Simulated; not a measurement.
A plane-wave DFT run (scalar-relativistic PAW potentials unless the input names others): input and command.

```yaml
crystal:
  lattice:
    - [0.0, 3.0424540354, 2.151015003]
    - [3.0424540354, 0.0, 2.151015003]
    - [3.0424540354, 3.0424540354, 0.0]
  atoms:
    - { symbol: Ca, position: [0.0, 0.0, 0.0] }
    - { symbol: F, position: [0.25, 0.25, 0.25] }
    - { symbol: F, position: [0.75, 0.75, 0.75] }
basis:
  ecutwfc: 420
kpoints:
  mp_grid: { grid: [8, 8, 8] }
hamiltonian:
  xc: pbesol
  pseudopotentials: { kind: nc }
scf:
  occupations: { method: gaussian, width: 0.05 }
  max_iter: 75
output:
  forces: true
  eigenvalues: true
  stress: true
magnetization:
  spin_polarized: true
  spin_orbit: true
```

```bash
dft run input.yaml --threads 1 --pin off --max-ram 2560MiB --backend cpu --events-out ev --progress --plain --runs-dir out
```

**Question.** What will the program do with this input?

**Answer.** The program refuses it, because of spin-orbit coupling on scalar files and without noncollinear: true (magnetization: not typed → {"spin_polarized": true, "spin_orbit": true}; hamiltonian.pseudopotentials: not typed → {"kind": "nc"}). Without those keys it is accepted.

Abridged log:
```
Error: 2 input errors — fix all and re-run
  1. inconsistent input (magnetization.spin_orbit, magnetization.noncollinear): true requires noncollinear: true — spin–orbit coupling acts on 2-spinor wavefunctions; set both flags
  2. inconsistent input (magnetization.spin_orbit, hamiltonian.pseudopotentials.kind): true requires a fully-relativistic hamiltonian.pseudopotentials.kind (nc_fr or paw_fr), or kind: all_electron without datasets and paw, which then solves Dirac's equation on LAPW. paw_fr resolves this project's PAW files (source: dft) by j as it reads them
```